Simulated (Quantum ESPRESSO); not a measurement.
# Au (Fm-3m) in Quantum ESPRESSO: further runs, part 2 of 5

Quantum ESPRESSO 7.5. The steps go on from the part before.

### 3 Energy-loss spectrum, PBE

The input, pw.in:

```
&CONTROL
  calculation = 'scf'
  prefix = 'pwscf'
  outdir = './tmp'
  pseudo_dir = './pseudo'
  tprnfor = .true.
  tstress = .true.
  disk_io = 'low'
/
&SYSTEM
  ibrav = 0
  nat = 1
  ntyp = 1
  ecutwfc = 45
  ecutrho = 360
  nbnd = 11
  occupations = 'smearing'
  smearing = 'gaussian'
  degauss = 0.01469973
/
&ELECTRONS
  conv_thr = 2d-10
  electron_maxstep = 120
  mixing_beta = 0.5
/
ATOMIC_SPECIES
Au   196.9666 au_pbe_v1.uspp.F.UPF
CELL_PARAMETERS angstrom
   0.0000000000    2.0350000000    2.0350000000
   2.0350000000    0.0000000000    2.0350000000
   2.0350000000    2.0350000000    0.0000000000
ATOMIC_POSITIONS crystal
Au     0.0000000000    0.0000000000    0.0000000000
K_POINTS automatic
8 8 8 0 0 0
```

The input, scf2.in:

```
&CONTROL
  calculation = 'scf'
  prefix = 'pwscf'
  outdir = './tmp'
  pseudo_dir = './pseudo'
  tprnfor = .true.
  tstress = .true.
  disk_io = 'low'
/
&SYSTEM
  ibrav = 0
  nat = 1
  ntyp = 1
  ecutwfc = 45
  ecutrho = 360
  nbnd = 11
  occupations = 'smearing'
  smearing = 'gaussian'
  degauss = 0.01469973
/
&ELECTRONS
  conv_thr = 1d-11
  electron_maxstep = 120
  mixing_beta = 0.5
  startingpot = 'file'
  startingwfc = 'file'
/
ATOMIC_SPECIES
Au   196.9666 au_pbe_v1.uspp.F.UPF
CELL_PARAMETERS angstrom
   0.0000000000    2.0350000000    2.0350000000
   2.0350000000    0.0000000000    2.0350000000
   2.0350000000    2.0350000000    0.0000000000
ATOMIC_POSITIONS crystal
Au     0.0000000000    0.0000000000    0.0000000000
K_POINTS automatic
8 8 8 0 0 0
```

The input, eels.in:

```
&LR_INPUT
  prefix = 'pwscf'
  outdir = './tmp'
  restart_step = 5000
  restart = .false.
/
&LR_CONTROL
  calculator = 'lanczos'
  approximation = 'TDDFT'
  q1 = 0.3173365981
  q2 = 0.3173365981
  q3 = 0.3173365981
  itermax = 800
/
```

The input, spectrum.in:

```
&LR_INPUT
  prefix = 'pwscf'
  outdir = './tmp'
  eels = .true.
  itermax0 = 800
  itermax = 20000
  extrapolation = 'osc'
  epsil = 0.05
  units = 1
  start = 0
  end = 40
  increment = 0.2
/
```

The input, spectrum_short.in:

```
&LR_INPUT
  prefix = 'pwscf'
  outdir = './tmp'
  eels = .true.
  itermax0 = 532
  itermax = 20000
  extrapolation = 'osc'
  epsil = 0.05
  units = 1
  start = 0
  end = 40
  increment = 0.2
/
```

Potentials or basis: GBRV 1.5 PBE.

Started as:

```
$ OMP_NUM_THREADS=1 pw.x -in pw.in > pw.out
$ OMP_NUM_THREADS=1 pw.x -in scf2.in > scf2.out
$ OMP_NUM_THREADS=1 turbo_eels.x -in eels.in > eels.out
$ OMP_NUM_THREADS=1 turbo_spectrum.x -in spectrum.in > spectrum.out
$ OMP_NUM_THREADS=1 turbo_spectrum.x -in spectrum_short.in > spectrum_short.out
```

pw.out:

```text
This program is part of the open-source Quantum ESPRESSO suite
     for quantum simulation of materials; please cite
[... 9 lines left out ...]
     --------------------
     sticks:   dense  smooth     PW     G-vecs:    dense   smooth      PW
     Sum         745     367    121                13323     4645     893

     Using Slab Decomposition

     bravais-lattice index     =            0
     lattice parameter (alat)  =       5.4385  a.u.
     unit-cell volume          =     113.7417 (a.u.)^3
     number of atoms/cell      =            1
     number of atomic types    =            1
     number of electrons       =        11.00
     number of Kohn-Sham states=           11
     kinetic-energy cutoff     =      45.0000  Ry
     charge density cutoff     =     360.0000  Ry
     scf convergence threshold =      2.0E-10
     mixing beta               =       0.5000
     number of iterations used =            8  plain     mixing
     Exchange-correlation= SLA  PW   PBE  PBE
                           (   1   4   3   4   0   0   0)

     celldm(1)=   5.438489  celldm(2)=   0.000000  celldm(3)=   0.000000
     celldm(4)=   0.000000  celldm(5)=   0.000000  celldm(6)=   0.000000

     crystal axes: (cart. coord. in units of alat)
               a(1) = (   0.000000   0.707107   0.707107 )
               a(2) = (   0.707107   0.000000   0.707107 )
               a(3) = (   0.707107   0.707107   0.000000 )

     reciprocal axes: (cart. coord. in units 2 pi/alat)
               b(1) = ( -0.707107  0.707107  0.707107 )
               b(2) = (  0.707107 -0.707107  0.707107 )
               b(3) = (  0.707107  0.707107 -0.707107 )

     PseudoPot. # 1 for Au read from file:
     au_pbe_v1.uspp.F.UPF
     Pseudo is Ultrasoft + core correction, Zval = 11.0
     Generated by new atomic code, or converted to UPF format
     Using radial grid of  985 points,  7 beta functions with:
                l(1) =   0
                l(2) =   0
                l(3) =   1
                l(4) =   1
                l(5) =   2
                l(6) =   2
                l(7) =   3
     Q(r) pseudized with  6 coefficients,  rinner =    1.900   1.900   1.900
                                                       1.900   1.900   1.900
                                                       1.900

     atomic species   valence    mass     pseudopotential
     Au               11.00   196.96660     Au( 1.00)

     48 Sym. Ops., with inversion, found

   Cartesian axes

     site n.     atom                  positions (alat units)
         1        Au     tau(   1) = (   0.0000000   0.0000000   0.0000000  )

     number of k points=    29  Gaussian smearing, width (Ry)=  0.0147
                       cart. coord. in units 2pi/alat
        k(    1) = (   0.0000000   0.0000000   0.0000000), wk =   0.0039062
        k(    2) = (   0.0883883   0.0883883  -0.0883883), wk =   0.0312500
        k(    3) = (   0.1767767   0.1767767  -0.1767767), wk =   0.0312500
        k(    4) = (   0.2651650   0.2651650  -0.2651650), wk =   0.0312500
        k(    5) = (  -0.3535534  -0.3535534   0.3535534), wk =   0.0156250
        k(    6) = (   0.1767767   0.0000000   0.0000000), wk =   0.0234375
[... 21 lines left out ...]
        k(   28) = (  -0.7071068   0.1767767  -0.0000000), wk =   0.0468750
        k(   29) = (  -0.7071068   0.3535534   0.0000000), wk =   0.0234375

     Dense  grid:    13323 G-vectors     FFT dimensions: (  36,  36,  36)

     Smooth grid:     4645 G-vectors     FFT dimensions: (  24,  24,  24)

     Initial potential from superposition of free atoms

     starting charge      10.9999, renormalised to      11.0000
     Starting wfcs are    9 randomized atomic wfcs +    2 random wfcs

     Self-consistent Calculation

     iteration #  1     ecut=    45.00 Ry     beta= 0.50
     Davidson diagonalization with overlap
     ethr =  1.00E-02,  avg # of iterations =  5.1

     Threshold (ethr) on eigenvalues was too large:
     Diagonalizing with lowered threshold

     Davidson diagonalization with overlap
     ethr =  5.66E-04,  avg # of iterations =  1.6

     total energy              =    -114.96773142 Ry
     estimated scf accuracy    <       0.06136968 Ry

     iteration #  2     ecut=    45.00 Ry     beta= 0.50
     Davidson diagonalization with overlap
     ethr =  5.58E-04,  avg # of iterations =  2.5
[... 25 lines left out ...]
     iteration #  6     ecut=    45.00 Ry     beta= 0.50
     Davidson diagonalization with overlap
     ethr =  5.32E-09,  avg # of iterations =  2.7

     total energy              =    -114.98344177 Ry
     estimated scf accuracy    <          2.7E-09 Ry

     iteration #  7     ecut=    45.00 Ry     beta= 0.50
     Davidson diagonalization with overlap
     c_bands:  2 eigenvalues not converged
     ethr =  2.49E-11,  avg # of iterations =  4.3

     total energy              =    -114.98344177 Ry
     estimated scf accuracy    <          3.3E-10 Ry

     iteration #  8     ecut=    45.00 Ry     beta= 0.50
     Davidson diagonalization with overlap
     ethr =  3.01E-12,  avg # of iterations =  1.9

     End of self-consistent calculation

          k = 0.0000 0.0000 0.0000 (   561 PWs)   bands (ev):

     5.9022  11.1223  11.1223  11.1223  12.6621  12.6621  30.4704  34.5487
    34.5487  34.5487  36.3288

          k = 0.0884 0.0884-0.0884 (   573 PWs)   bands (ev):

     6.4381  10.9659  11.2890  11.2890  12.6018  12.6018  30.9364  31.9581
    35.1493  35.1493  36.3467

          k = 0.1768 0.1768-0.1768 (   576 PWs)   bands (ev):
[... 6 lines left out ...]
     8.4182  11.1980  11.1980  12.6502  13.5185  13.5185  22.2140  30.4380
    34.1494  34.1494  36.3595

          k =-0.3536-0.3536 0.3536 (   580 PWs)   bands (ev):

     8.4593  11.0811  11.0811  13.8872  13.8872  14.8588  19.0112  29.9009
    33.1301  33.1301  36.3212

          k = 0.1768 0.0000 0.0000 (   568 PWs)   bands (ev):

     6.6207  10.7603  11.4513  11.4513  12.2827  12.8212  31.3440  32.9986
    33.8550  33.8550  36.2793

          k = 0.2652 0.0884-0.0884 (   576 PWs)   bands (ev):

     7.7089  10.4826  11.5144  11.7221  12.4258  13.0724  29.0533  32.1047
    33.0190  34.8833  36.1773

          k = 0.3536 0.1768-0.1768 (   588 PWs)   bands (ev):
[... 11 lines left out ...]
     8.8674  10.9246  11.4086  12.1888  13.4226  15.4829  20.9796  29.7836
    31.5402  33.6986  36.3476

          k =-0.0884-0.2652 0.2652 (   582 PWs)   bands (ev):

     8.5383  10.7857  11.3060  11.6268  12.5453  13.9333  25.7256  30.2663
    32.9345  36.1616  36.2477

          k = 0.0000-0.1768 0.1768 (   576 PWs)   bands (ev):

     7.2671  10.6984  11.4702  11.5627  12.2533  12.9985  30.0145  31.0841
    34.0113  36.0467  36.2429

          k = 0.3536 0.0000 0.0000 (   576 PWs)   bands (ev):

     8.3447   9.9758  11.8178  12.3718  12.3718  13.2226  30.7654  30.7654
    31.9386  33.1795  33.3302

          k = 0.4419 0.0884-0.0884 (   581 PWs)   bands (ev):

     9.0871   9.7972  11.6083  12.5454  13.7072  13.9554  26.1275  29.3973
    29.7007  33.2336  35.9381

          k =-0.1768-0.5303 0.5303 (   579 PWs)   bands (ev):

     9.3266  10.2449  11.4700  12.3175  13.9778  16.9199  21.3314  27.4788
    29.4472  32.8369  36.3207

          k =-0.0884-0.4419 0.4419 (   581 PWs)   bands (ev):

     9.6055  10.5232  11.3675  12.1327  13.4649  17.7908  20.7795  25.8322
    31.2790  32.4247  36.3175

          k = 0.0000-0.3536 0.3536 (   574 PWs)   bands (ev):

     9.6990  10.5721  10.9139  12.0477  12.6510  15.5977  24.4753  26.1980
    32.5165  34.2947  36.3327

          k = 0.5303-0.0000 0.0000 (   576 PWs)   bands (ev):

     8.8956   9.2876  13.5737  13.5737  13.6519  13.8821  26.0075  27.3770
    27.3770  32.7508  35.1000

          k =-0.0884-0.6187 0.6187 (   586 PWs)   bands (ev):

     8.9750   9.3174  13.0033  13.3970  14.0741  17.0149  22.5670  25.3545
    26.9782  33.8613  36.3195

          k = 0.0000-0.5303 0.5303 (   588 PWs)   bands (ev):

     9.3207   9.9518  11.9838  12.9501  13.7596  19.7713  20.5746  23.3721
    28.5535  33.5620  36.3157

          k =-0.7071 0.0000 0.0000 (   588 PWs)   bands (ev):

     8.7018   9.0245  13.8389  14.2175  14.2175  16.8616  21.7491  25.9207
    25.9207  33.2123  35.7548

          k = 0.3536 0.1768 0.0000 (   584 PWs)   bands (ev):

     8.8382  10.1886  11.1566  12.3726  12.4635  13.9728  27.2755  29.0196
    32.1914  35.0234  36.1322

          k =-0.2652-0.4419 0.6187 (   579 PWs)   bands (ev):

     9.4890  10.6165  10.8259  12.1735  13.3835  15.7474  22.9449  27.8966
    30.2758  34.5353  36.3149

          k =-0.1768-0.3536 0.5303 (   578 PWs)   bands (ev):
[... 6 lines left out ...]
     9.4017   9.6483  11.6400  13.2659  13.5642  16.0155  24.2912  26.1904
    27.6849  35.5408  36.0688

          k =-0.0884-0.4419 0.6187 (   581 PWs)   bands (ev):

     9.6417  10.0918  11.3120  12.7312  13.9325  19.0543  21.0699  24.7034
    27.0315  35.4855  36.3170

          k = 0.0000-0.3536 0.5303 (   578 PWs)   bands (ev):

    10.0877  10.3947  10.6683  12.5190  13.5663  17.9536  23.0719  23.4880
    28.5575  35.4518  36.3170

          k =-0.7071 0.1768-0.0000 (   582 PWs)   bands (ev):

     9.1612   9.4339  12.5425  13.2821  14.2185  19.0277  21.1493  24.8696
    25.5748  35.8643  36.3064

          k =-0.7071 0.3536 0.0000 (   604 PWs)   bands (ev):

     9.8173  10.6413  10.6413  12.5037  14.2194  20.6698  22.2149  22.2149
    25.3573  36.2871  36.3093

     the Fermi energy is    15.8613 ev

!    total energy              =    -114.98344177 Ry
     estimated scf accuracy    <          4.4E-11 Ry
     smearing contrib. (-TS)   =      -0.00084918 Ry
     internal energy E=F+TS    =    -114.98259259 Ry

     The total energy is F=E-TS. E is the sum of the following terms:
     one-electron contribution =      11.08306365 Ry
     hartree contribution      =       8.35295573 Ry
     xc contribution           =     -62.28820719 Ry
     ewald contribution        =     -72.13040479 Ry

     convergence has been achieved in   8 iterations

     Forces acting on atoms (cartesian axes, Ry/au):

     atom    1 type  1   force =     0.00000000    0.00000000    0.00000000

     Total force =     0.000000     Total SCF correction =     0.000000

     Computing stress (Cartesian axis) and pressure

          total   stress  (Ry/bohr**3)                   (kbar)     P=      113.17
   0.00076930   0.00000000   0.00000000          113.17        0.00        0.00
   0.00000000   0.00076930   0.00000000            0.00      113.17        0.00
   0.00000000   0.00000000   0.00076930            0.00        0.00      113.17

=------------------------------------------------------------------------------=
   JOB DONE.
=------------------------------------------------------------------------------=
```

Wall time 6.5 min (1 thread of Arm Neoverse V2, shared host); peak memory 0.17 GiB.

What came out:

```
Free energy                      : -1564.4294 eV
Pressure                         : 11.3 GPa
Band gap on the k mesh           : none (metal or under the smearing width)
Peak of the energy-loss function : 36.2 eV
```

Levels at points of the mesh, in eV from the Fermi level:
| k point | band 4 | band 5 | band 6 | band 7 | band 8 | band 9 |
| --- | --- | --- | --- | --- | --- | --- |
| (0.00, 0.00, 0.00) | -4.74 | -3.20 | -3.20 | 14.61 | 18.69 | 18.69 |
| (0.00, 0.00, -0.50) | -1.97 | -1.97 | -1.00 | 3.15 | 14.04 | 17.27 |
| (0.00, -0.50, -0.50) | -1.64 | -1.64 | 1.00 | 5.89 | 10.06 | 10.06 |

Energy-loss function at q = [0.69282, 0.69282, 0.69282] (Å⁻¹, cartesian):
| energy (eV) | loss |
| --- | --- |
| 0.0 | 0.000 |
| 1.8 | 0.025 |
| 3.4 | 0.056 |
| 5.2 | 0.095 |
| 7.0 | 0.112 |
| 8.6 | 0.147 |
| 10.4 | 0.183 |
| 12.2 | 0.224 |
| 13.8 | 0.261 |
| 15.6 | 0.341 |
| 17.4 | 0.460 |
| 19.0 | 0.504 |
| 20.8 | 0.510 |
| 22.4 | 0.535 |
| 24.2 | 0.533 |
| 26.0 | 0.467 |
| 27.6 | 0.428 |
| 29.4 | 0.398 |
| 31.2 | 0.576 |
| 32.8 | 0.611 |
| 34.6 | 0.640 |
| 36.4 | 0.689 |
| 38.0 | 0.626 |
| 39.8 | 0.689 |

Caveat: the k mesh is coarse. Spin-orbit coupling is left out, which matters for the levels of Au.

(Continued in part 3 of 5.)
